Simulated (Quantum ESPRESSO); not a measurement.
The system is NiPt.

```
Pt Ni
1.0
     2.70994    0.00000    0.00000
     0.00000    2.70994    0.00000
     0.00000    0.00000    3.57832
Pt Ni
1 1
Direct
  0.00000 0.00000 0.00000
  0.50000 0.50000 0.50000
```

The cell comes from a database or a generator and needn't be the stable form of this composition.

Base run:

```yaml
Program: Quantum ESPRESSO 7.5
Functional: PBEsol
Potentials_or_basis: GBRV 1.5 PBEsol
Cutoff: 612 eV
Density_cutoff: 4898 eV
k_mesh: 8 × 8 × 7
Occupations: fermi-dirac, width 0.05 eV
Spin: collinear spin, ferromagnetic start
Starting_moments: "[0.0, 1.0] μB"
Hubbard_terms: Ni d U = 1 eV, Pt d U = 1 eV
```

Its results: band gap on the k mesh none (metal or under the smearing width); pressure -4.7 GPa; net moment 1.17 μB per cell; site moments Pt +0.37; Ni +0.85 μB.

**Question.** After a change of settings the same cell gave: band gap on the k mesh none (metal or under the smearing width); pressure 9.3 GPa; net moment 1.53 μB per cell; site moments Pt +0.28; Ni +1.32 μB. Which change was it?
A. hubbard terms from Ni d U = 1 eV, Pt d U = 1 eV to Ni d U = 6 eV, Pt d U = 6 eV
B. hubbard terms from Ni d U = 1 eV, Pt d U = 1 eV to none
C. hubbard terms from Ni d U = 1 eV, Pt d U = 1 eV to Ni d U = 5 eV, Pt d U = 5 eV

**Answer.** C.

Caveats: the U is typed as a test and isn't derived for this compound.

Not every run made on this cell is shown here.

Wall times with 2 atoms in the input: PBEsol+U single point (7 runs), 33 to 38 s each; PBEsol single point, 38 s. They ran on 2 MPI ranks of AMD EPYC 7R43 (Zen 3). Launch command: `OMP_NUM_THREADS=1 mpirun -n 2 pw.x -nk 2 -in pw.in > pw.out`. This isn't a like-for-like benchmark. The hosts were shared with other jobs, which can slow a run.
